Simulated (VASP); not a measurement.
# CoPtO2 (R-3m) in VASP: single point with PBE

Aim: the single point of CoPtO2 with PBE.

Program: VASP 6.6.1. These are calculated values, not measurements. Logs are shortened: lines on timing, memory, paths and dates and some standing lists are left out, and cuts for length are marked.

## 1. The structure

The structure is trigonal, space group R-3m (No. 166). The conventional cell has a = 2.855 Å, b = 2.855 Å, c = 17.883 Å, α = 90.00°, β = 90.00°, γ = 120.00°. Co (site symmetry -3m) is surrounded by 6 O at 1.91 Å. Around Pt (site symmetry -3m) lie 2 O at 2.01 Å. Around O (site symmetry 3m) lie 3 Co at 1.91 Å and 1 Pt at 2.01 Å.

The cell is a database's computed one.

## 2. Single point, PBE

INCAR reads:

```
  ALGO = Fast
  EDIFF = 1E-6
  ENCUT = 520
  GGA = PE
  ISIF = 2
  ISMEAR = 0
  LASPH = True
  LCHARG = False
  LREAL = False
  LWAVE = False
  NBANDS = 24
  NELM = 100
  PREC = Accurate
  SIGMA = 0.1
```

KPOINTS reads:

```
k-points
0
Gamma
  18 18 18
```

POSCAR reads:

```
CoPtO2
1.0
    1.4273949814      0.8241068767      5.9610846545
   -1.4273949814      0.8241068767      5.9610846545
    0.0000000000     -1.6482137535      5.9610846545
Co Pt O
1 1 2
Direct
    0.5000000000      0.5000000000      0.5000000000
    0.0000000000      0.0000000000      0.0000000000
    0.8876528271      0.8876528271      0.8876528271
    0.1123471729      0.1123471729      0.1123471729
```

Potentials or basis: VASP PAW PBE potentials, release 64 (Co, Pt, O).

The run is started by

```
$ cat potpaw_PBE.64/Co/POTCAR potpaw_PBE.64/Pt/POTCAR potpaw_PBE.64/O/POTCAR > POTCAR
$ mpirun -np 1 vasp_std > vasp.out
```

OUTCAR:

```text
EDIFF = 1E-6
   ENCUT = 520
   GGA = PE
   ISIF = 2
   ISMEAR = 0
   LASPH = True
   LREAL = False
   NELM = 100
   PREC = Accurate

 ion  position               nearest neighbor table
   1  0.500  0.500  0.500-   4 1.91   3 1.91   4 1.91   4 1.91   3 1.91   3 1.91
   2  0.000  0.000  0.000-   3 2.01   4 2.01
   3  0.888  0.888  0.888-   1 1.91   1 1.91   1 1.91   2 2.01
   4  0.112  0.112  0.112-   1 1.91   1 1.91   1 1.91   2 2.01

  LATTYP: Found a trigonal (rhomboedric) cell.
 ALAT       =     6.1847505071
 COS(alpha) =     0.8934695021

  Lattice vectors:

 A1 = (   1.4273949814,   0.8241068767,   5.9610846545)
 A2 = (  -1.4273949814,   0.8241068767,   5.9610846545)
 A3 = (   0.0000000000,  -1.6482137535,   5.9610846545)

Analysis of symmetry for initial positions (statically):
=====================================================================
 Subroutine PRICEL returns:
 Original cell was already a primitive cell.

 Routine SETGRP: Setting up the symmetry group for a
 trigonal (rhombohedral) supercell.

 Subroutine GETGRP returns: Found 12 space group operations
 (whereof 12 operations were pure point group operations)
 out of a pool of 12 trial point group operations.

The static configuration has the point symmetry D_3d.

Analysis of symmetry for dynamics (positions and initial velocities):
=====================================================================
 Subroutine PRICEL returns:
 Original cell was already a primitive cell.

 Routine SETGRP: Setting up the symmetry group for a
 trigonal (rhombohedral) supercell.

 Subroutine GETGRP returns: Found 12 space group operations
 (whereof 12 operations were pure point group operations)
 out of a pool of 12 trial point group operations.

The dynamic configuration has the point symmetry D_3d.

 Subroutine INISYM returns: Found 12 space group operations
 (whereof 12 operations are pure point group operations),
 and found     1 'primitive' translations

----------------------------------------------------------------------------------------

                                     Primitive cell

  volume of cell :      42.0731

  direct lattice vectors                    reciprocal lattice vectors
     1.427394981  0.824106877  5.961084654     0.350288467  0.202239141  0.055918235
    -1.427394981  0.824106877  5.961084654    -0.350288467  0.202239141  0.055918235
     0.000000000 -1.648213754  5.961084654     0.000000000 -0.404478282  0.055918235

  length of vectors
     6.184750507  6.184750507  6.184750507     0.408325274  0.408325274  0.408325274

  position of ions in fractional coordinates (direct lattice)
     0.500000000  0.500000000  0.500000000
     0.000000000  0.000000000  0.000000000
     0.887652827  0.887652827  0.887652827
     0.112347173  0.112347173  0.112347173

  ion indices of the primitive-cell ions
   primitive index   ion index
                 1           1
                 2           2
                 3           3
                 4           4

----------------------------------------------------------------------------------------

 KPOINTS: k-points

Automatic generation of k-mesh.
 Grid dimensions read from file:
 generate k-points for:   18   18   18

 Generating k-lattice:

  Cartesian coordinates                     Fractional coordinates (reciprocal lattice)
     0.019460470  0.011235508  0.003106569     0.055555556  0.000000000 -0.000000000
    -0.019460470  0.011235508  0.003106569     0.000000000  0.055555556 -0.000000000
     0.000000000 -0.022471016  0.003106569    -0.000000000 -0.000000000  0.055555556

  Length of vectors
     0.022684737  0.022684737  0.022684737

  Shift w.r.t. Gamma in fractional coordinates (k-lattice)
     0.000000000  0.000000000  0.000000000

 Subroutine IBZKPT returns following result:
 ===========================================

 Found    580 irreducible k-points:

 Following reciprocal coordinates:
            Coordinates               Weight
  0.000000  0.000000  0.000000      1.000000
  0.055556  0.000000  0.000000      6.000000
  0.111111  0.000000  0.000000      6.000000
  0.166667  0.000000  0.000000      6.000000
  0.222222  0.000000  0.000000      6.000000
  0.277778  0.000000  0.000000      6.000000
[... 16 lines left out ...]
 -0.277778  0.055556 -0.000000     12.000000
 -0.222222  0.055556 -0.000000     12.000000
 [... further k-points ...]
   k-points           NKPTS =    580   k-points in BZ     NKDIM =    580   number of bands    NBANDS=     24
   number of dos      NEDOS =    301   number of ions     NIONS =      4
   total plane-waves  NPLWV = 110592
   dimension x,y,z NGX =    48 NGY =   48 NGZ =   48
   dimension x,y,z NGXF=    96 NGYF=   96 NGZF=   96
   ions per type =               1   1   2
   NGX,Y,Z   is equivalent  to a cutoff of  12.90, 12.90, 12.90 a.u.
   NGXF,Y,Z  is equivalent  to a cutoff of  25.80, 25.80, 25.80 a.u.
 SYSTEM =  unknown system
   PREC   = accura    normal or accurate (medium, high low for compatibility)
   ISTART =      0    job   : 0-new  1-cont  2-samecut
   ICHARG =      2    charge: 1-file 2-atom 10-const
   ISPIN  =      1    spin polarized calculation?
   LNONCOLLINEAR =      F non collinear calculations
   LSORBIT =      F    spin-orbit coupling
   LASPH  =      T    aspherical Exc in radial PAW
   ENCUT  =  520.0 eV  38.22 Ry    6.18 a.u.  11.50 11.50 11.50*2*pi/ulx,y,z
   NELM   =    100;   NELMIN=  2; NELMDL= -5     # of ELM steps
   EDIFF  = 0.1E-05   stopping-criterion for ELM
   LREAL  =      F    real-space projection
   EDIFFG = 0.1E-04   stopping-criterion for IOM
   NSW    =      0    number of steps for IOM
   IBRION =     -1    ionic relax: 0-MD 1-quasi-New 2-CG
   NFREE  =      0    steps in history (QN), initial steepest desc. (CG)
   ISIF   =      2    stress and relaxation
   ISYM   =      2    0-nonsym 1-usesym 2-fastsym
   POTIM  = 0.5000    time-step for ionic-motion
   TEBEG  =    0.0;   TEEND  =   0.0 temperature during run
   PSTRESS=    0.0 pullay stress
   NELECT =      31.0000    total number of electrons
   NUPDOWN=      -1.0000    fix difference up-down
   EMIN   =  10.00;   EMAX   =-10.00  energy-range for DOS
   EFERMI =   0.00;   METHOD = LEGACY
   ISMEAR =     0;   SIGMA  =   0.10  broadening in eV -4-tet -1-fermi 0-gaus
   EFERMI_NEDOS =   21; number of points for ismear=-14 and -15
   IALGO  =     68    algorithm
   IMIX   =      4    mixing-type and parameters
     AMIX     =   0.40;   BMIX     =  1.00
     AMIX_MAG =   1.60;   BMIX_MAG =  1.00
  volume/ion in A,a.u.               =      10.52        70.98
  Fermi-wavevector in a.u.,A,eV,Ry     =   1.478634  2.794213 29.747208  2.186358
  Thomas-Fermi vector in A             =   2.592891
   LORBIT       =      0    0 simple, 1 ext, 2 COOP (PROOUT), +10 PAW based schemes
   GGA     = PE    functional components
   LHFCALC =     F    Hartree Fock is set to
   AEXX    =    0.0000 exact exchange contribution
   IVDW    =     0    specifies the selected vdW correction
   LEPSILON=     F    determine dielectric tensor
   LRPA    =     F    only Hartree local field effects (RPA)
 non-spin polarized calculation
 RMM-DIIS sequential band-by-band and
 Gauss-broadening in eV      SIGMA  =   0.10
  energy-cutoff  :      520.00
  volume of cell :       42.07
 maximum number of plane-waves:      1150
 NGX is ok and might be reduce to    48
   NGX = 23   NGY = 23   NGZ = 23

 number of electron      30.9999998 magnetization

 Free energy of the ion-electron system (eV)
  ---------------------------------------------------
  ext. energy  EPLUGINS =         0.00000000
  ---------------------------------------------------
  free energy    TOTEN  =       -26.45567404 eV

  energy without entropy =      -26.45204533  energy(sigma->0) =      -26.45385968

 E-fermi :   8.3001     XC(G=0): -12.5364

 val. band max:        8.2628821738   @ k =  -0.3333   0.5000   0.2778
 cond. band min:       8.3528586268   @ k =  -0.3333  -0.3333   0.1667
 fundamental gap:      0.0899764530
 Fermi energy:         8.3000805295

 k-point     1 :       0.0000    0.0000    0.0000
  band No.  band energies     occupation
      1     -13.0479      2.00000
      2     -11.2070      2.00000
      3      -1.0852      2.00000
      4       1.5453      2.00000
      5       1.9607      2.00000
      6       1.9607      2.00000
[... 16 lines left out ...]
     23      24.0002      0.00000
     24      25.5128      0.00000

 k-point     2 :       0.0556    0.0000    0.0000
  band No.  band energies     occupation
      1     -13.0136      2.00000
      2     -11.2043      2.00000
      3      -1.0402      2.00000
      4       1.6307      2.00000
      5       1.8532      2.00000
      6       1.9775      2.00000
[... 16 lines left out ...]
     23      24.0712      0.00000
     24      25.1060      0.00000

 k-point     3 :       0.1111    0.0000    0.0000
  band No.  band energies     occupation
      1     -12.9131      2.00000
      2     -11.1966      2.00000
      3      -0.9112      2.00000
      4       1.5992      2.00000
      5       1.8731      2.00000
      6       2.0261      2.00000
[... 16 lines left out ...]
     23      24.0839      0.00000
     24      24.2303      0.00000
[... 514 lines left out ...]
 k-point    23 :      -0.2778    0.0556   -0.0000
  band No.  band energies     occupation
      1     -12.1870      2.00000
      2     -11.1632      2.00000
      3      -0.1298      2.00000
      4       0.7236      2.00000
      5       1.9095      2.00000
      6       2.3382      2.00000
[... 16 lines left out ...]
     23      21.4866      0.00000
     24      23.1856      0.00000

 k-point    24 :      -0.2222    0.0556   -0.0000
  band No.  band energies     occupation
      1     -12.4228      2.00000
      2     -11.1622      2.00000
      3      -0.3622      2.00000
      4       0.9195      2.00000
      5       2.1457      2.00000
      6       2.3561      2.00000
[... 16 lines left out ...]
     23      21.9551      0.00000
     24      22.4971      0.00000

 [... further k-points ...]

------------------------ aborting loop because EDIFF is reached ----------------------------------------

  FORCE on cell =-STRESS in cart. coord.  units (eV):
  Direction    XX          YY          ZZ          XY          YZ          ZX
  --------------------------------------------------------------------------------------
  -------------------------------------------------------------------------------------
  Total       -0.0139275     -0.0139275      0.0946888      0.0000000     -0.0000000      0.0000000
  in kB       -0.5303712     -0.5303712      3.6058260      0.0000000     -0.0000000      0.0000000
  external PRESSURE =       0.8483612 kB  Pullay stress =       0.0000000 kB

 VOLUME and BASIS-vectors are now :
 -----------------------------------------------------------------------------
  energy-cutoff  :      520.00
  volume of cell :       42.07
      direct lattice vectors                 reciprocal lattice vectors
     1.427394981  0.824106877  5.961084654     0.350288467  0.202239141  0.055918235
    -1.427394981  0.824106877  5.961084654    -0.350288467  0.202239141  0.055918235
     0.000000000 -1.648213754  5.961084654     0.000000000 -0.404478282  0.055918235

 POSITION                                       TOTAL-FORCE (eV/Angst)
 -----------------------------------------------------------------------------------
      0.00000     -0.00000      8.94163        -0.000000     -0.000000      0.000000
      0.00000      0.00000      0.00000         0.000000      0.000000      0.000000
      0.00000     -0.00000     15.87412         0.000000     -0.000000      0.018878
      0.00000     -0.00000      2.00913         0.000000      0.000000     -0.018878
 -----------------------------------------------------------------------------------
    total drift:                               -0.000000     -0.000000      0.000000

  FREE ENERGIE OF THE ION-ELECTRON SYSTEM (eV)
  ---------------------------------------------------
  free  energy   TOTEN  =       -26.4556740390 eV

  energy  without entropy=      -26.4520453307  energy(sigma->0) =      -26.45385968
```

It took 33 min on 1 thread of AMD EPYC 9R45 (Zen 5), shared host; peak memory 0.78 GiB.

Results:

```yaml
Free_energy: -26.4557 eV
Pressure: 0.1 GPa
Largest_force: 0.019 eV/Å
Band_gap_on_the_k_mesh: none (metal or under the smearing width)
```

Forces in eV/Å, atoms in the order of the input:
```
Co   0.000  0.000  0.000
Pt   0.000  0.000  0.000
O    0.000  0.000  0.019
O    0.000  0.000 -0.019
```

Caveat: an odd number of electrons without spin polarisation forces a metal; a magnetic or distorted state may lie lower; the run has no spin polarisation; semilocal functionals often make such compounds metallic where correlation or magnetic order opens a gap, which also shifts bond lengths. The run has no spin-orbit coupling, so splittings on Pt are missing.
